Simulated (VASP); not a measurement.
Wanted: the native input for a VASP 6.6.1 run.

- Task: single point
- Functional: PBEsol
- Potentials or basis: VASP PAW PBE potentials, release 64 (Nb_sv, B)
- Cutoff: 520 eV
- k mesh: 9 × 9 × 8
- Occupations: gaussian, width 0.1 eV
- Spin: no spin polarisation
- Further INCAR settings: ALGO = Fast; EDIFF = 1e-07

The structure of NbB2 lies in POSCAR:

```
NbB2
1.0
    3.0860000000      0.0000000000      0.0000000000
   -1.5430000000      2.6725544000      0.0000000000
    0.0000000000      0.0000000000      3.3060000000
Nb B
1 2
Direct
    0.0000000000      0.0000000000      0.0000000000
    0.3333333300      0.6666666700      0.5000000000
    0.6666666700      0.3333333300      0.5000000000
```

One way to write it, as run:

INCAR

```
SYSTEM = NbB2
ALGO = Fast ; EDIFF = 1E-7
ENCUT = 520 ; GGA = PS
ISIF = 2 ; ISMEAR = 0
LASPH = .True. ; LCHARG = .False.
LREAL = .False. ; LWAVE = .False.
NELM = 100 ; PREC = Accurate
SIGMA = 0.1
```

KPOINTS

```
k-points
0
Gamma
  9 9 8
  0 0 0
```

Potentials or basis: VASP PAW PBE potentials, release 64 (Nb_sv, B).

Run with:

```sh
$ cat potpaw_PBE.64/Nb_sv/POTCAR potpaw_PBE.64/B/POTCAR > POTCAR
$ mpirun -np 1 vasp_std > vasp.out
```

Results of the run:

```
Pressure               : 0.3 GPa
Band gap on the k mesh : none (metal or under the smearing width)
```

Caveat: the PAW data sets were made with another functional, which shifts forces and pressure a little.

It took 37 s on 1 thread of Intel(R) Xeon(R) Platinum 8488C (Sapphire Rapids), with other jobs on the host, peak memory 0.15 GiB.
